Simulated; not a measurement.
**K4ZnP2, relaxed**

Aim: in K4ZnP2, a database entry, slightly rescaled, relax the atoms in a fixed cell, then read levels, charges and fields where it ends.

All numbers below are computed with an electronic-structure code (DFT, r2SCAN, no spin polarisation, plane waves, PAW).

## Step 1: Geometry

It takes space group R-3m (No. 166, trigonal). Conventional cell: a = 5.620 Å, b = 5.620 Å, c = 25.896 Å, α = 90.00°, β = 90.00°, γ = 120.00°. Around Zn (site symmetry -3m) lie 2 P at 2.19 Å. P (site symmetry 3m) is surrounded by 1 Zn at 2.19 Å. Around K (site symmetry 3m) lie 3 P at 3.33 Å and 3 Zn at 3.55 Å and 3 K at 3.70 Å. Around K (site symmetry 3m) lie 4 P at 3.21 to 3.41 Å.

The coordinates stand in the input below.

It starts from an earlier solution of the starting cell (checkpoint.read).

## Step 2: Relaxing

Contents of input.yaml:

```yaml
crystal:
  lattice:
    - [5.619542, 0.0, 0.0]
    - [-2.809771, 4.866668, 0.0]
    - [0.0, -3.244442, 8.632039]
  atoms:
    - { symbol: Zn, position: [0.0, 0.0, 0.0] }
    - { symbol: P, position: [0.0845, 0.169, 0.2535] }
    - { symbol: P, position: [0.9155, 0.831, 0.7465] }
    - { symbol: K, position: [0.3894, 0.7788, 0.1682] }
    - { symbol: K, position: [0.6106, 0.2212, 0.8318] }
    - { symbol: K, position: [0.2086, 0.4172, 0.6258] }
    - { symbol: K, position: [0.7914, 0.5828, 0.3742] }
  symmetry: { tolerance: 0.0003 }
kpoints:
  mp_grid: { grid: [6, 6, 6], shift: [0, 0, 0] }
magnetization:
  spin_polarized: false
scf:
  occupations: { method: fermi_dirac }
  lower_state_search: "off"
hamiltonian:
  pseudopotentials: { kind: paw }
  xc: r2scan
basis:
  ecutwfc: 500
  fft_grid_basis: typed
relax:
  max_steps: 60
  f_tol: 0.03
output:
  forces: true
  stress: true
  eigenvalues: true
  bader: true
  populations: true
  elf: true
  write_potential: true
  volumetric_format: npy
  dos:
    e_range: [-12, 8]
    de: 0.05
    projected: { site_lists: { K: [K], P: [P], Zn: [Zn] } }
checkpoint:
  read: saved_state
```

Run with:

```console
$ dft run input.yaml --threads 2 --pin off --max-ram 2560MiB --backend cpu --events-out ev --progress --plain --runs-dir out
```

Before running it: what results should come out? Wanted: moves; energy gained; largest move; pressure left in the fixed cell; gap; least direct gap; Bader charges.

The runs gave:

```
                            quantity                                  value
                               moves                                      2
                       energy gained                           1.9 meV/atom
                        largest move                             0.11 Å (K)
space group (0.01 Å), before / after                            R-3m / R-3m
     pressure left in the fixed cell                                0.2 GPa
                          gap (mesh)                      1.36 eV, indirect
                    least direct gap                                1.44 eV
                       Bader charges  Zn +0.08, P -1.55, K +0.75 to +0.76 e
```

What this shows: In the fixed cell the largest move of an atom is 0.11 Å; the energy fell by 1.9 meV per atom. With 12 symmetry operations imposed, the end may be a saddle point towards distortions that break them. It is gapped: 1.36 eV, with the least direct gap at 1.44 eV. A semilocal functional usually gives too small a gap. By Bader's partition K gives up most (+0.76 e) and P takes most (-1.55 e). At the density minimum between K and P (3.22 Å) the ELF is 0.04 and the density 0.09 e/Å³, a closed-shell (ionic or weak) contact.

Limits of this run: the SCF threshold is loose for a stress.

Run time: the run behind this (7 atoms in its input) took 2 min on 2 threads of Arm Neoverse V1, with a peak memory of 1.3 GiB. The host was shared, and the program was a development build.
